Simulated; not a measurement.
Runs of the program on CuO. The structure is tetragonal, space group P4/mmm (No. 123). Conventional cell: a = 4.161 Å, b = 4.161 Å, c = 3.888 Å, α = 90.00°, β = 90.00°, γ = 90.00°. Around Cu (site symmetry mmm) lie 4 O at 1.94 to 2.08 Å. Around Cu (site symmetry 4/mmm) lie 6 O at 1.94 to 2.08 Å. Around O (site symmetry 4/mmm) lie 6 Cu at 1.94 to 2.08 Å. O (site symmetry mmm) is surrounded by 4 Cu at 1.94 to 2.08 Å. Measurements of this composition are mostly on another form, of space group No. 15.

```csv
task,level,U,cutoff (eV),points for each segment of the path,hubbard projectors,double counting,gap on the mesh (eV),pressure (GPa)
projected density of states,BLYP,-,420,-,-,-,none,7.5
projected density of states,r2SCAN,-,500,-,-,-,none,(b)
projected density of states,LDA,-,420,-,-,-,none,(a)
projected density of states,PBEsol,-,420,-,-,-,none,-5.5
band structure,PBEsol+U,Cu d U = 5.3 eV,420,14,ortho-atomic (the default),fll (the default),none,-2.4
```

Alike in all rows: potentials or basis built-in PAW; no spin polarisation; cell as given; k mesh 7 × 7 × 7; smearing fermi-dirac 0.05 eV.

Fill in the values left out.

(a) -11.5; (b) -4.8.

Caveats: an odd number of electrons without spin polarisation forces a metal; a magnetic or distorted state may lie lower; the run has no spin polarisation; the PAW data sets come from PBE, with cores solved anew for the run's functional, which leaves a small shift of forces and pressure; semilocal functionals often make such compounds metallic where correlation or magnetic order opens a gap, which also shifts bond lengths (some runs); U without spin polarisation on a metal has little footing (some runs).

A gap of «none» marks a metal or a gap under the smearing width.

Runs at the PBE level aren't shown here.

Timing: 5 timed runs behind this (inputs of 6 atoms) took 12 to 22 s of wall time each (median 15 s), on 2 threads of Arm Neoverse V1 or Arm Neoverse V2. Among them: PBEsol+U band structure, 16 s. Launch command: `dft run input.yaml --threads 2 --pin off --max-ram 5632MiB --backend cpu --events-out ev --progress --plain --runs-dir out`. The hosts were shared with other jobs. The program was a development build.
